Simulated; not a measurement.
**Relaxing ZrH**

The calculation used DFT PBE, scalar-relativistic, plane waves, PAW.

The start is a database structure of ZrH, space group P4_2/mmc (No. 131).

The final relaxation ran on this input, with the default PAW datasets:

```yaml
crystal:
  lattice:
    - [3.2427916985, 0.0, 0.0]
    - [0.0, 3.2427916985, 0.0]
    - [0.0, 0.0, 4.948]
  atoms:
    - { symbol: Zr, position: [0.0, 0.5, 0.0] }
    - { symbol: Zr, position: [0.5, 0.0, 0.5] }
    - { symbol: H, position: [0.0, 0.0, 0.75] }
    - { symbol: H, position: [0.0, 0.0, 0.25] }
basis:
  ecutwfc: 420
kpoints:
  mp_grid: { grid: [14, 14, 10] }
hamiltonian:
  xc: pbe
scf:
  occupations: { method: gaussian, width: 0.1 }
output:
  forces: true
  stress: true
  eigenvalues: true
relax:
  adjacent_minimum: "off"
  f_tol: 0.01
  max_steps: 80
  cell: { stress_tol: 0.05 }
```

Launched as:

```bash
dft run input.yaml --threads 1 --pin off --max-ram 2560MiB --backend cpu --events-out ev --progress --plain --runs-dir out
```

The run took 51 s on 1 thread of Arm Neoverse V1, with other jobs on the host, peak memory 0.45 GiB.

The program printed at the end:

```
SCF converged after 3 iterations
Free energy (F): -8401.150377 eV
Harris-Foulkes:  -8401.150377 eV  (|F-HF|=2.40e-10)
Internal energy: -8401.141316 eV  (E = F + TS)
E sigma→0 (E₀):  -8401.145846 eV
Entropy (-TS):   -0.009061 eV (-2.265 meV/atom)
Fermi energy:    12.681076 eV
--- Per-component energies (eV) ---
  E_band       = -220.233854
  E_kinetic    = 694.615860
  E_local      = -1326.923574  (includes V_loc(G=0)·N_el)
  E_nonlocal   = 161.563686
  E_hartree    = 409.419445
  E_xc         = -342.501649
  E_vxc        = -406.737946  (∫ρ·V_xc dr)
  E_paw        = -5908.724950  (= ΣΔE_a)
  E_vpaw       = -161.588273  (= ΣTr[D̂ρ^β])
  E_aug_tail   = -0.002446  (compensation charges beyond the density's cutoff)
  E_ewald      = -2088.587687
  E_smearing   = -0.009061  (= −TS)
  E_closure    =  0.000000  (closes the sum)
  Σ components = -8401.150377   (vs F -8401.150377, Δ=0.00e0)
--- Forces (eV/Å), atoms counted from 1 ---
  atom   1  Zr     0.00000000     0.00000000     0.00000000
  atom   2  Zr     0.00000000     0.00000000     0.00000000
  atom   3  H      0.00000000     0.00000000     0.00000000
  atom   4  H      0.00000000     0.00000000     0.00000000
  max |Σ_I F_I| component: 4.34e-19 eV/Å
--- Stress (GPa, compression-positive) ---
        0.011354       0.000000       0.000000
        0.000000       0.011354       0.000000
        0.000000       0.000000       0.027198
  P = ⅓ Tr σ = 0.0166 GPa (0.166 kbar)
--- Relaxed structure (3 steps of the walk, 2 accepted, 1 SCFs on fresh bases) ---
  F+E_penalty+E_count = -8401.15037668 eV   max|allowed force component| = 2.168e-19 eV/Å   (the final SCF, on the basis selected at the relaxed cell)
  cell:  # Å, volume = 52.4188 Å³
    - [3.232165, 0.000000, 0.0]
    - [0.000000, 3.232165, 0.0]
    - [0.0, 0.0, 5.017649]
  atoms:
    - { symbol: Zr, position: [0.000000, 0.5, 0.000000] }
    - { symbol: Zr, position: [0.5, 0.000000, 0.500000] }
    - { symbol: H, position: [0.000000, 0.000000, 0.750000] }
    - { symbol: H, position: [0.000000, 0.000000, 0.250000] }
```

Total energies depend on the potentials used, so only differences within one code and one set of settings carry meaning.

The result has space group P4_2/mmc (No. 131). Zr is coordinated by 4 H at 2.05 Å; around H lie 4 Zr at 2.05 Å and 2 H at 2.51 Å.

Against the elements it lies at -0.43 eV/atom. Energies over the elements count from the elements' standard structures at the same level (H₂ as a molecule), with no empirical corrections.

The k mesh leaves about 4 meV/atom of noise in metals.

Symmetry constrained the relaxation, so the result can be a saddle point.